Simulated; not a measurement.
# ScGa3 (Pm-3m): further runs

One crystal, ScGa3, is run at these levels: r2SCAN; tasks: relaxation of cell and atoms.

Program: an electronic-structure code. These are calculated values, not measurements. Logs are shortened: lines on timing, memory, paths and dates and some standing lists are left out, and cuts for length are marked.

### Step 1. The crystal as given

It takes space group Pm-3m (No. 221, cubic). Conventional cell: a = 4.095 Å, b = 4.095 Å, c = 4.095 Å, α = 90.00°, β = 90.00°, γ = 90.00°. Ga (site symmetry 4/mmm) is surrounded by 8 Ga at 2.90 Å and 4 Sc at 2.90 Å. Sc (site symmetry m-3m) is surrounded by 12 Ga at 2.90 Å.

### Step 2. Relaxation of cell and atoms, r2SCAN

File input.yaml:

```yaml
crystal:
  lattice:
    - [4.095, 0.0, 0.0]
    - [0.0, 4.095, 0.0]
    - [0.0, 0.0, 4.095]
  atoms:
    - { symbol: Ga, position: [0.5, 0.5, 0.0] }
    - { symbol: Ga, position: [0.5, 0.0, 0.5] }
    - { symbol: Ga, position: [0.0, 0.5, 0.5] }
    - { symbol: Sc, position: [0.0, 0.0, 0.0] }
hamiltonian:
  xc: r2scan
  pseudopotentials: { kind: paw }
kpoints:
  mp_grid: { grid: [7, 7, 7] }
scf:
  occupations: { method: fermi_dirac, width: 0.05 }
output:
  forces: true
  stress: true
  eigenvalues: true
relax:
  f_tol: 0.01
  max_steps: 40
  cell: { stress_tol: 0.05 }
```

Potentials or basis: built-in PAW.

Launch:

```
dft run input.yaml --threads 2 --pin off --max-ram 5632MiB --backend cpu --events-out ev --progress --plain --runs-dir out
```

The log of the run:

```text
Warning: RAYON_NUM_THREADS=2 ignored (pool sized by the plan → 2); use --threads N
Engine: dft, aarch64-unknown-linux-gnu
Pseudopotentials: kind: paw
Pseudopotential: Ga, paw, valence charge 13, recommended cutoff 500 eV (meta_gga), Ga.paw
Pseudopotential: Sc, paw, valence charge 11, recommended cutoff 500 eV (meta_gga), Sc.paw
Functional definition: r2SCAN
  parameter k0 = 0.174
  parameter k1 = 0.065
  parameter a1 = 4.9479
  exchange = r2scan_x(k0 = k0, k1 = k1, a1 = a1)
  correlation = r2scan_c
Crystal: 4 atoms, lattice volume = 68.669 Å³
Basis set: ecut = 500 eV, 1743 PW (Γ), exchange–correlation on 120×120×120 points (64 copies of the dense FFT grid, shifted against one another)
Bands: 30, of which v1, the nominal top of the filled ones, is band 25 counted from 1 (24 counted from 0)
Symmetry: 48 space group operations
Space group: Pm-3m (ITA 221), of the structure as read, at distance tolerance 4.1e-5 Å
k-points: 20 of 343
Non-local potential: Ga, projectors of the file, l = 0: 2, l = 1: 2, l = 2: 3, l = 3: 1
Non-local potential: Sc, projectors of the file, l = 0: 3, l = 1: 2, l = 2: 3, l = 3: 1
PAW form: soft (Blöchl's): semilocal exchange-correlation on the pseudo side does not see the compensation charge
PAW frozen core: Ga, regenerated for the run's functional (the file was generated under x = pbe(κ = 0.804, μ = 0.2195149727645171), c = pbe(β = 0.06672455060314922))
PAW frozen core: Sc, regenerated for the run's functional (the file was generated under x = pbe(κ = 0.804, μ = 0.2195149727645171), c = pbe(β = 0.06672455060314922))
PAW one-centre angular grid: Ga, 590 points (default); XC on 160 Gauss nodes
PAW one-centre angular grid: Sc, 590 points (default); XC on 160 Gauss nodes
Initial density: superposition of atomic densities (neutral atoms: chi_scale 0, normalization atom), corrected by the library's trained network
Initial wavefunctions: pseudopotential atomic-orbital guess
Functional: x = r2scan, c = r2scan; τ floored in thin density (d = 2e-4 eV/Å³)
SCF iter   1: F=—  HF=-13513.421735 eV  |F-HF|=—  |Δ(HF+E_count)|=         —  Δρ=1.30e-2  dr2=1.11e-1  dr2_τ=8.26e-3  ethr=1.77e-3  ⟨swp⟩=5.8  Hψ=2113  notcnv=0
preconditioner: auto → Kerker (q_TF=auto, 2.588 Å⁻¹)  [metal: Δε(μ)=0.036 eV  Ē_g=16.899 eV  σ=0.050 eV  W_gap=0.17  n_scr=18 (ndim 8)  ℏωp=31.0 eV  f_vac=0.000  D(μ)=3.41/eV (n_scr^D=26)]
SCF iter   2: F=—  HF=-13513.460008 eV  |F-HF|=—  |Δ(HF+E_count)|=   3.83e-2  Δρ=3.79e-3  dr2=7.85e-3  dr2_τ=8.54e-4  ethr=2.22e-4  ⟨swp⟩=2.4  Hψ=1348  notcnv=0  defer=4
SCF iter   3: F=—  HF=-13513.458889 eV  |F-HF|=—  |Δ(HF+E_count)|=   1.12e-3  Δρ=2.90e-3  dr2=4.06e-3  dr2_τ=8.81e-5  ethr=1.57e-5  ⟨swp⟩=2.0  Hψ=984  notcnv=0  defer=4
SCF iter   4: F=—  HF=-13513.458764 eV  |F-HF|=—  |Δ(HF+E_count)|=   1.25e-4  Δρ=6.81e-4  dr2=5.75e-4  dr2_τ=1.78e-5  ethr=8.11e-6  ⟨swp⟩=2.0  Hψ=810  notcnv=0  defer=4
SCF iter   5: F=—  HF=-13513.458884 eV  |F-HF|=—  |Δ(HF+E_count)|=   1.20e-4  Δρ=3.56e-4  dr2=1.43e-4  dr2_τ=4.78e-7  ethr=1.15e-6  ⟨swp⟩=2.6  Hψ=981  notcnv=0  defer=4
SCF iter   6: F=—  HF=-13513.458923 eV  |F-HF|=—  |Δ(HF+E_count)|=   3.88e-5  Δρ=5.67e-5  dr2=1.81e-6  dr2_τ=4.32e-8  ethr=2.86e-7  ⟨swp⟩=2.8  Hψ=1010  notcnv=0  defer=4
SCF iter   7: F=—  HF=-13513.458932 eV  |F-HF|=—  |Δ(HF+E_count)|=   8.51e-6  Δρ=2.10e-5  dr2=5.55e-7  dr2_τ=9.82e-9  ethr=3.61e-9  ⟨swp⟩=2.0  Hψ=1019  notcnv=0  defer=4
SCF iter   8: F=-13513.458932 eV  HF=-13513.458932 eV  |F-HF|=2.41e-9  |Δ(HF+E_count)|=   2.27e-7  Δρ=6.47e-6  dr2=2.48e-8  dr2_τ=1.36e-9  ethr=2.00e-10  ⟨swp⟩=3.9  Hψ=2449  notcnv=0
SCF 1 converged in 8 iterations: F = -13513.458932 eV  dr2 = 2.48e-8
relax step   1: F+E_penalty+E_count = -13513.45893194 eV  Δ(F+E_penalty+E_count) = +0.000e0 eV  max|allowed force component| = 1.299e-28 eV/Å  Δτ_max = 0.0000 Å  P = -1.345 GPa  Ω = 68.669 Å³  (8 SCF iters, dr2 threshold 1.00e-7 eV, accepted)
Crystal: 4 atoms, lattice volume = 66.878 Å³
Initial density: handed on by an earlier stage of this run
Initial wavefunctions: those handed on with the density
iter 1 solved again at ethr=1.92e-5 eV; its pass at ethr=3.10e-3 eV (dr2=9.58e-3 eV) is discarded
SCF iter   1: F=—  HF=-13513.446889 eV  |F-HF|=—  |Δ(HF+E_count)|=         —  Δρ=2.34e-3  dr2=9.68e-3  dr2_τ=8.27e-3  ethr=1.92e-5  ⟨swp⟩=1.0  Hψ=2763  notcnv=0
preconditioner: auto → Kerker (q_TF=auto, 2.599 Å⁻¹)  [metal: Δε(μ)=0.085 eV  Ē_g=16.683 eV  σ=0.050 eV  W_gap=0.36  n_scr=18 (ndim 8)  ℏωp=31.5 eV  f_vac=0.000  D(μ)=2.76/eV (n_scr^D=26)]
SCF iter   2: F=—  HF=-13513.464351 eV  |F-HF|=—  |Δ(HF+E_count)|=   1.75e-2  Δρ=1.21e-3  dr2=2.44e-3  dr2_τ=3.24e-5  ethr=1.92e-5  ⟨swp⟩=2.0  Hψ=820  notcnv=0
SCF iter   3: F=—  HF=-13513.463982 eV  |F-HF|=—  |Δ(HF+E_count)|=   3.69e-4  Δρ=4.92e-4  dr2=1.99e-4  dr2_τ=6.35e-6  ethr=4.88e-6  ⟨swp⟩=2.0  Hψ=683  notcnv=0
SCF iter   4: F=—  HF=-13513.463964 eV  |F-HF|=—  |Δ(HF+E_count)|=   1.79e-5  Δρ=2.34e-4  dr2=3.69e-5  dr2_τ=1.92e-6  ethr=3.98e-7  ⟨swp⟩=2.0  Hψ=1081  notcnv=0
SCF iter   5: F=—  HF=-13513.463954 eV  |F-HF|=—  |Δ(HF+E_count)|=   1.01e-5  Δρ=9.93e-5  dr2=1.09e-5  dr2_τ=2.02e-7  ethr=7.37e-8  ⟨swp⟩=2.0  Hψ=1020  notcnv=0
SCF iter   6: F=—  HF=-13513.463955 eV  |F-HF|=—  |Δ(HF+E_count)|=   1.25e-6  Δρ=4.28e-5  dr2=1.71e-6  dr2_τ=4.93e-8  ethr=2.18e-8  ⟨swp⟩=2.1  Hψ=975  notcnv=0
SCF iter   7: F=-13513.463955 eV  HF=-13513.463955 eV  |F-HF|=4.88e-8  |Δ(HF+E_count)|=   1.36e-8  Δρ=1.17e-5  dr2=9.36e-8  dr2_τ=1.32e-9  ethr=8.00e-10  ⟨swp⟩=5.0  Hψ=2497  notcnv=0
SCF 2 converged in 7 iterations: F = -13513.463955 eV  dr2 = 9.36e-8
relax step   2: F+E_penalty+E_count = -13513.46395487 eV  Δ(F+E_penalty+E_count) = -5.023e-3 eV  max|allowed force component| = 1.966e-29 eV/Å  Δτ_max = 0.0000 Å  P = +0.681 GPa  Ω = 66.878 Å³  energy of the carried Pulay correction = +9.559e-4 eV  (7 SCF iters, dr2 threshold 4.00e-7 eV, accepted)
Crystal: 4 atoms, lattice volume = 67.469 Å³
iter 1 solved again at ethr=2.12e-6 eV; its pass at ethr=3.10e-3 eV (dr2=1.06e-3 eV) is discarded
SCF iter   1: F=—  HF=-13513.462844 eV  |F-HF|=—  |Δ(HF+E_count)|=         —  Δρ=7.70e-4  dr2=1.06e-3  dr2_τ=9.35e-4  ethr=2.12e-6  ⟨swp⟩=2.1  Hψ=2625  notcnv=0
preconditioner: auto → Kerker (q_TF=auto, 2.595 Å⁻¹)  [metal: Δε(μ)=0.013 eV  Ē_g=16.742 eV  σ=0.050 eV  W_gap=0.06  n_scr=18 (ndim 8)  ℏωp=31.3 eV  f_vac=0.000  D(μ)=3.04/eV (n_scr^D=26)]
SCF iter   2: F=—  HF=-13513.464871 eV  |F-HF|=—  |Δ(HF+E_count)|=   2.03e-3  Δρ=4.11e-4  dr2=2.88e-4  dr2_τ=3.14e-6  ethr=2.12e-6  ⟨swp⟩=2.0  Hψ=722  notcnv=0
SCF iter   3: F=—  HF=-13513.464827 eV  |F-HF|=—  |Δ(HF+E_count)|=   4.41e-5  Δρ=1.71e-4  dr2=2.08e-5  dr2_τ=8.56e-7  ethr=5.76e-7  ⟨swp⟩=2.0  Hψ=704  notcnv=0
SCF iter   4: F=—  HF=-13513.464825 eV  |F-HF|=—  |Δ(HF+E_count)|=   2.12e-6  Δρ=7.53e-5  dr2=4.36e-6  dr2_τ=2.19e-7  ethr=4.17e-8  ⟨swp⟩=2.0  Hψ=1081  notcnv=0
SCF iter   5: F=—  HF=-13513.464824 eV  |F-HF|=—  |Δ(HF+E_count)|=   7.84e-7  Δρ=3.64e-5  dr2=1.60e-6  dr2_τ=3.09e-8  ethr=8.73e-9  ⟨swp⟩=2.0  Hψ=1021  notcnv=0
SCF iter   6: F=-13513.464824 eV  HF=-13513.464824 eV  |F-HF|=1.13e-7  |Δ(HF+E_count)|=   3.00e-8  Δρ=1.44e-5  dr2=1.86e-7  dr2_τ=5.00e-9  ethr=8.00e-10  ⟨swp⟩=2.2  Hψ=2264  notcnv=0
SCF 3 converged in 6 iterations: F = -13513.464824 eV  dr2 = 1.86e-7
relax step   3: F+E_penalty+E_count = -13513.46482429 eV  Δ(F+E_penalty+E_count) = -8.694e-4 eV  max|allowed force component| = 1.091e-29 eV/Å  Δτ_max = 0.0000 Å  P = -0.031 GPa  Ω = 67.469 Å³  energy of the carried Pulay correction = +6.374e-4 eV  (6 SCF iters, dr2 threshold 4.00e-7 eV, accepted)
Initial wavefunctions: pseudopotential atomic-orbital guess (no wavefunctions were taken with the density)
iter 1 solved again at ethr=5.23e-9 eV; its pass at ethr=3.10e-3 eV (dr2=2.61e-6 eV) is discarded
SCF iter   1: F=—  HF=-13513.464185 eV  |F-HF|=—  |Δ(HF+E_count)|=         —  Δρ=4.58e-5  dr2=5.72e-7  dr2_τ=8.47e-7  ethr=5.23e-9  ⟨swp⟩=3.1  Hψ=3886  notcnv=0
preconditioner: auto → Kerker (q_TF=auto, 2.595 Å⁻¹)  [metal: Δε(μ)=0.058 eV  Ē_g=16.711 eV  σ=0.050 eV  W_gap=0.26  n_scr=18 (ndim 8)  ℏωp=31.3 eV  f_vac=0.000  D(μ)=3.01/eV (n_scr^D=26)]
SCF iter   2: F=—  HF=-13513.464186 eV  |F-HF|=—  |Δ(HF+E_count)|=   3.48e-7  Δρ=2.94e-5  dr2=2.70e-7  dr2_τ=3.80e-8  ethr=1.14e-9  ⟨swp⟩=2.7  Hψ=1104  notcnv=0
SCF iter   3: F=—  HF=-13513.464186 eV  |F-HF|=—  |Δ(HF+E_count)|=   1.13e-8  Δρ=4.69e-6  dr2=1.98e-8  dr2_τ=1.68e-9  ethr=5.40e-10  ⟨swp⟩=2.0  Hψ=1021  notcnv=0
SCF iter   4: F=—  HF=-13513.464186 eV  |F-HF|=—  |Δ(HF+E_count)|=   1.61e-8  Δρ=2.52e-6  dr2=5.09e-9  dr2_τ=2.78e-10  ethr=3.96e-11  ⟨swp⟩=2.0  Hψ=1022  notcnv=0
SCF iter   5: F=—  HF=-13513.464186 eV  |F-HF|=—  |Δ(HF+E_count)|=   2.34e-9  Δρ=1.26e-6  dr2=1.22e-9  dr2_τ=1.77e-11  ethr=1.02e-11  ⟨swp⟩=2.0  Hψ=1014  notcnv=0
SCF iter   6: F=—  HF=-13513.464186 eV  |F-HF|=—  |Δ(HF+E_count)|=   1.03e-9  Δρ=4.17e-7  dr2=2.24e-10  dr2_τ=7.20e-12  ethr=2.44e-12  ⟨swp⟩=2.0  Hψ=1022  notcnv=0
SCF iter   7: F=-13513.464186 eV  HF=-13513.464186 eV  |F-HF|=1.27e-11  |Δ(HF+E_count)|=  4.91e-11  Δρ=1.26e-7  dr2=1.81e-11  dr2_τ=2.70e-13  ethr=1.00e-12  ⟨swp⟩=3.0  Hψ=2198  notcnv=0
SCF 4 converged in 7 iterations: F = -13513.464186 eV  dr2 = 1.81e-11
relax step   4: F+E_penalty+E_count = -13513.46418572 eV  Δ(F+E_penalty+E_count) = +6.386e-4 eV  max|allowed force component| = 2.330e-29 eV/Å  Δτ_max = 0.0000 Å  P = -0.039 GPa  Ω = 67.469 Å³  stress off target by 3.89e-2 GPa  SCF on the basis re-selected at this cell (its energy is not comparable with the rows above)  (7 SCF iters)
basis re-selected at this cell: Δ(F+E_penalty+E_count) = +6.386e-4 eV, ΔP = -0.007 GPa vs the last step (what re-selecting the basis moved, of the pressure what is left beyond the Pulay correction that the steps carried, after the strain that the cell walked since its last selection, with what the two solves' SCF thresholds leave and, on support functions, any second-order correction that the steps lacked; it is no measure of the basis error at this ecutwfc). This SCF's stress stands 3.89e-2 GPa from its target on what of the cell is left free (relax.cell.stress_tol is 5.00e-2 GPa) and its largest allowed force component is 2.33e-29 eV/Å (relax.f_tol is 1.00e-2 eV/Å): within both
SCF converged after 7 iterations
Free energy (F): -13513.464186 eV
Harris-Foulkes:  -13513.464186 eV  (|F-HF|=1.27e-11)
Internal energy: -13513.441657 eV  (E = F + TS)
E sigma→0 (E₀):  -13513.452921 eV
Entropy (-TS):   -0.022529 eV (-5.632 meV/atom)
Fermi energy:    12.109016 eV
--- Per-component energies (eV) ---
  E_band       = -189.280357
  E_kinetic    = 610.878876
  E_local      = -5812.769317  (includes V_loc(G=0)·N_el)
  E_nonlocal   = 1356.711255
  E_hartree    = 2673.765419
  E_xc         = -290.896608
  E_vxc        = -326.029542  (∫ρ·V_xc dr)
  E_paw        = -6969.097911  (= ΣΔE_a)
  E_vpaw       = -1385.061922  (= ΣTr[D̂ρ^β])
  E_aug_tail   = -0.000115  (compensation charges beyond the density's cutoff)
  E_vtau       = 19.459663  (kinetic-family band-sum trace: ∫τ·v_τ [+ j·A + Jᵃ·Aᵃ] dr)
  E_ewald      = -5079.835556
  E_core_change = -2.197701  (= ΣΔE_core)
  E_smearing   = -0.022529  (= −TS)
  E_closure    = 0.000000  (closes the sum)
  Σ components = -13513.464186   (vs F -13513.464186, Δ=0.00e0)
--- Forces (eV/Å), atoms counted from 1 ---
  atom   1  Ga    -0.00000000     0.00000000     0.00000000
  atom   2  Ga     0.00000000    -0.00000000     0.00000000
  atom   3  Ga     0.00000000    -0.00000000    -0.00000000
  atom   4  Sc    -0.00000000     0.00000000    -0.00000000
  max |Σ_I F_I| component: 2.04e-29 eV/Å
--- Stress (GPa, compression-positive) ---
       -0.038856      -0.000000       0.000000
       -0.000000      -0.038856      -0.000000
        0.000000      -0.000000      -0.038856
  P = ⅓ Tr σ = -0.0389 GPa (-0.389 kbar)
--- Band table (eV; the first three rows and the last of 20) ---
  k-point 0: bands = ["-39.3273", "-17.0258", "-17.0258", "-17.0258", "-3.6036", "-3.5884", "-3.5884", "-3.5884", "-3.4537", "-3.4537", "-3.2929", "-3.2929", "-3.2929", "-3.2234", "-3.2234", "-3.1041", "-3.0899", "-3.0899", "-3.0899", "0.4350", "8.8614", "8.8614", "9.8753", "9.8753", "9.8753", "14.0231", "14.0231", "14.0231", "15.5784", "16.0670"]
  k-point 1: bands = ["-39.3270", "-17.0328", "-17.0256", "-17.0256", "-3.5852", "-3.5826", "-3.5674", "-3.5674", "-3.4469", "-3.4360", "-3.2982", "-3.2914", "-3.2914", "-3.2360", "-3.2230", "-3.1165", "-3.1165", "-3.1160", "-3.0899", "0.6370", "7.3430", "9.0281", "9.9518", "9.9518", "11.1078", "13.8367", "13.8367", "14.0457", "14.7921", "15.9022"]
  k-point 2: bands = ["-39.3264", "-17.0485", "-17.0250", "-17.0250", "-3.5690", "-3.5378", "-3.5079", "-3.5079", "-3.4300", "-3.3896", "-3.3109", "-3.2903", "-3.2903", "-3.2728", "-3.2233", "-3.1864", "-3.1864", "-3.1481", "-3.0898", "1.2326", "5.4594", "9.5316", "10.1214", "10.1214", "12.4447", "13.0845", "13.5890", "13.5890", "14.0977", "15.9232"]
  k-point 19: bands = ["-39.3234", "-17.0505", "-17.0499", "-17.0499", "-3.5097", "-3.4928", "-3.4928", "-3.4846", "-3.4156", "-3.4156", "-3.4001", "-3.3031", "-3.2857", "-3.2857", "-3.2491", "-3.2491", "-3.1292", "-3.1292", "-3.1112", "5.2112", "6.1778", "6.1778", "7.8498", "8.8818", "8.8818", "9.0830", "14.9567", "14.9567", "15.1824", "16.0705"]
--- Relaxed structure (3 steps of the walk, 3 accepted, 1 SCFs on fresh bases) ---
  F+E_penalty+E_count = -13513.46418572 eV   max|allowed force component| = 2.330e-29 eV/Å   (the final SCF, on the basis selected at the relaxed cell)
  cell:  # Å, volume = 67.4695 Å³
    - [4.071012362496162, -8.024708101613483e-35, 3.2098832406453945e-35]
    - [-8.024708101613483e-35, 4.071012362496162, 1.6049416203226965e-35]
    - [3.2098832406453945e-35, 1.6049416203226965e-35, 4.071012362496162]
  atoms:
    - { symbol: Ga, position: [0.5, 0.5, 7.054688440978174e-35] }
    - { symbol: Ga, position: [0.5, -4.7815110544413226e-34, 0.5] }
    - { symbol: Ga, position: [8.62239698341911e-34, 0.5, 0.5] }
    - { symbol: Sc, position: [-5.8005216070291805e-34, -7.838542712206553e-36, -2.3515628136596288e-35] }
```

Wall time 11 s (2 threads of Arm Neoverse V2, shared host); peak memory 0.49 GiB.

Results:

| Item | Value |
| --- | --- |
| Free energy | -13513.4642 eV |
| Relaxed volume | 16.87 Å³/atom |
| Relaxed cell | a = 4.071 Å, b = 4.071 Å, c = 4.071 Å, α = 90.00°, β = 90.00°, γ = 90.00° |
| Space group after relaxing (to 0.05 Å) | Pm-3m (No. 221) |
| Energy gained by relaxing | 1.3 meV/atom |
| Ionic steps | 4 |
| Pressure after relaxing | 0.0 GPa |
| Band gap on the k mesh | none (metal or under the smearing width) |

The path:
| step | energy change (eV) | largest force (eV/Å) | volume (Å³) |
| --- | --- | --- | --- |
| 1 | 0.0000 | 0.0000 | 68.67 |
| 2 | -0.0050 | 0.0000 | 66.88 |
| 3 | -0.0059 | 0.0000 | 67.47 |
| 4 | -0.0053 | 0.0000 | 67.47 |

Final structure:
```yaml
crystal:
  lattice:
    - [4.07101, 0.00000, 0.00000]
    - [0.00000, 4.07101, 0.00000]
    - [0.00000, 0.00000, 4.07101]
  atoms:
    - { symbol: Ga, position: [0.50000, 0.50000, 0.00000] }
    - { symbol: Ga, position: [0.50000, 0.00000, 0.50000] }
    - { symbol: Ga, position: [0.00000, 0.50000, 0.50000] }
    - { symbol: Sc, position: [0.00000, 0.00000, 0.00000] }
```

Caveat: the plane-wave basis is chosen anew once the cell has moved, so the energies of steps on either side of that aren't comparable; the PAW data sets come from PBE, with cores solved anew for the run's functional, which leaves a small shift of forces and pressure.

(Part 1 of 2 ends here.)
